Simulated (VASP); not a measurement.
A run of VASP 6.6.1:

INCAR

```
SYSTEM = Fe2O3
PREC = Accurate ; ENCUT = 520
EDIFF = 1E-7 ; ISMEAR = 0
SIGMA = 0.012 ; LREAL = .FALSE.
LASPH = .TRUE. ; NELM = 100
ALGO = Normal ; ISIF = 2
LWAVE = .FALSE. ; LCHARG = .FALSE.
ISPIN = 2 ; MAGMOM = 3 3 3 3 0 0 0 0 0 0
LORBIT = 11 ; LMAXMIX = 4
GGA = PE
```

File KPOINTS:

```
regular mesh
0
G
  7 7 7
  0 0 0
```

Contents of POSCAR:

```
Fe2O3
1.0
    2.5190000000      1.4543453281      4.5906666667
   -2.5190000000      1.4543453281      4.5906666667
    0.0000000000     -2.9086906562      4.5906666667
Fe O
4 6
Direct
    0.3553000000      0.3553000000      0.3553000000
    0.1447000000      0.1447000000      0.1447000000
    0.6447000000      0.6447000000      0.6447000000
    0.8553000000      0.8553000000      0.8553000000
    0.5559000000      0.2500000000      0.9441000000
    0.2500000000      0.9441000000      0.5559000000
    0.9441000000      0.5559000000      0.2500000000
    0.4441000000      0.7500000000      0.0559000000
    0.7500000000      0.0559000000      0.4441000000
    0.0559000000      0.4441000000      0.7500000000
```

Potentials or basis: VASP PAW PBE potentials, release 64 (Fe, O).

Launch:

```console
$ cat potpaw_PBE.64/Fe/POTCAR potpaw_PBE.64/O/POTCAR > POTCAR
$ mpirun -np 1 vasp_std > vasp.out
```

Hardware: 1 thread of Intel(R) Xeon(R) 6975P-C (Granite Rapids), on a shared host.

Problem. How long does it take, and how much memory?

Solution. Wall time 5.6 min on 1 thread of Intel(R) Xeon(R) 6975P-C (Granite Rapids) (shared host), peak memory 0.47 GiB. Counts: scf iterations 21, k points 44.
